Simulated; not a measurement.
**Li₂Se: where the heat goes in a short trajectory**

Theory: DFT PBE, scalar-relativistic, plane waves, PAW. Settings: plane waves to 420 eV, k-mesh 2×2×2 (shifted by 0.5, 0.5, 0.5 steps), Fermi–Dirac smearing 0.069 eV. The mesh is coarse. No spin polarisation.

18 atoms start on the lattice sites below (V = 331.3 Å³, 1.02 times the source cell's; static pressure -0.62 GPa, largest force component 0.00 eV/Å) with velocities drawn for 800 K; Langevin thermostat aiming at the same temperature, fixed cell, 75 steps of 1.5 fs.

```xyz
18
Lattice="6.0448 3.0224 -3.0224 3.0224 6.0448 3.0224 6.0448 -3.0224 3.0224" Properties=species:S:1:pos:R:3 pbc="T T T"
Li    7.5560    1.5112    1.5112
Li   10.5783    4.5336    1.5112
Li    7.5560    4.5336   -1.5112
Li    4.5336    4.5336    1.5112
Li    4.5336    1.5112   -1.5112
Li    7.5560    4.5336    4.5336
Li   10.5783    4.5336    4.5336
Li   10.5783    1.5112    1.5112
Li    7.5560    1.5112   -1.5112
Li    4.5336    1.5112    1.5112
Li    7.5560    4.5336    1.5112
Li    7.5560    1.5112    4.5336
Se    6.0448    0.0000    0.0000
Se    9.0672    3.0224    0.0000
Se    0.0000    0.0000    0.0000
Se    3.0224    3.0224    0.0000
Se    6.0448    6.0448    0.0000
Se    6.0448    3.0224    3.0224
```

```
t (fs) T (K) kinetic energy (meV/atom) potential energy over the first frame (meV/atom) P with the kinetic part (GPa)
   0.0    756                       97.7                                               0.0                          -0.05
   7.5    710                       91.7                                              11.1                           0.16
  15.0    970                      125.4                                              39.1                           1.01
  22.5    707                       91.3                                              72.0                           1.52
  30.0    594                       76.8                                              85.8                           1.67
  37.5    771                       99.6                                              75.9                           1.46
  45.0    820                      106.0                                              72.4                           1.26
  52.5    826                      106.7                                              73.3                           1.24
  60.0    782                      101.0                                              68.0                           1.19
  67.5    999                      129.1                                              62.5                           1.31
  75.0    745                       96.3                                              62.9                           1.16
  82.5    778                      100.6                                              65.7                           1.13
  90.0    819                      105.9                                              66.6                           1.13
  97.5    754                       97.4                                              86.6                           1.38
 105.0    729                       94.2                                             101.9                           1.78
 112.5   1065                      137.6                                             103.7                           2.24
```

T counts 3N degrees of freedom. Means over every step of the second half, not only the rows shown: T = 807 K, kinetic energy 104.4 meV/atom, potential energy 75.9 meV/atom, P = 1.36 GPa.

Q: Does the potential energy follow equipartition for harmonic vibrations?

A: In a harmonic crystal each vibration holds as much potential as kinetic energy on average; T is counted on all 3N degrees of freedom here, and the thermostat also drives the centre of mass, which has no potential energy, so the share is (N − 1)/N of the kinetic energy, 98.6 meV/atom. The run has 75.9, a ratio of 0.77. The deficit can mean that slow modes haven't yet taken up their share, that the thermostat is still feeding kinetic energy, or that the atoms found a lower arrangement than the start. So short a run gives a rough mean.

Q: Split the rise of pressure into the kinetic part and the rest. Can a thermal Grüneisen parameter be estimated?

A: The program counts the kinetic part as N k_B T/V = 0.61 GPa. The pressure lies 1.98 GPa over the static one in all, so the forces add 1.37 GPa. For a harmonic mode with ω ∝ V^(−γ) and an amplitude that scales with the cell, the forces add (2γ − 2/3)U/V, which needs no equipartition; when U equals the kinetic energy K, this and the kinetic part 2K/(3V) sum to the Mie–Grüneisen γE_th/V. With U = N × 75.9 meV, γ = 1/3 + V ΔP_forces/(2U) = 1.37, for harmonic vibrations a mean over the modes weighted by their potential energy, for uniform scaling of the cell (in a layered or otherwise anisotropic crystal this differs from γ under hydrostatic pressure). Most solids fall between 1 and 3, and tetrahedral, framework and layered ones often lower; anharmonic motion and pressure swings in a cell of 18 atoms make this value uncertain by tenths or more.

Wall-clock times with 18 atoms in the input: PBE single point, 1.6 s; PBE dynamics run, 2 min. They ran on 4 threads (processor not recorded). Launch command: `dft run input.yaml --threads 4 --pin off --max-ram 5120MiB --backend cpu --events-out ev --progress --plain --runs-dir out`. This isn't a like-for-like benchmark. The program was a development build.
